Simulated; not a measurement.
## Relaxed lattice of SnAu against the k-mesh

Method: DFT PBEsol, scalar-relativistic, plane waves, PAW. Each run relaxes cell and atoms to zero pressure from this start:

```
CELL_PARAMETERS angstrom
4.31400 0.00000 0.00000
-2.15700 3.73603 0.00000
0.00000 0.00000 5.51200
ATOMIC_POSITIONS crystal
Sn 0.33333 0.66667 0.25000
Sn 0.66667 0.33333 0.75000
Au 0.00000 0.00000 0.00000
Au 0.00000 0.00000 0.50000
```

```json
{
  "plane-wave cutoff": "420 eV",
  "occupation rule": "Gaussian smearing, 0.1 eV",
  "spin treatment": "unpolarised"
}
```

Lengths are those of the conventional cell, space group P6_3/mmc.

Question: Order by relaxed volume, smallest first.
A. 3×3×2
B. 12×12×8
C. 6×6×4
D. 1×1×1
E. 3×3×1

Answer: E (21.68 Å³/atom), C (22.52 Å³/atom), B (22.59 Å³/atom), A (22.65 Å³/atom), D (24.62 Å³/atom).

```csv
k-mesh,a (Å),c (Å),volume (Å³/atom),gap on mesh (eV)
1×1×1,4.218,6.392,24.62,1.15
3×3×1,3.899,6.585,21.68,metal
3×3×2,4.288,5.690,22.65,metal
6×6×4,4.308,5.606,22.52,metal
12×12×8,4.335,5.553,22.59,metal
```

Cost: 5 runs of about 2.6 core-minutes in all, on Arm Neoverse V1 (shared hosts).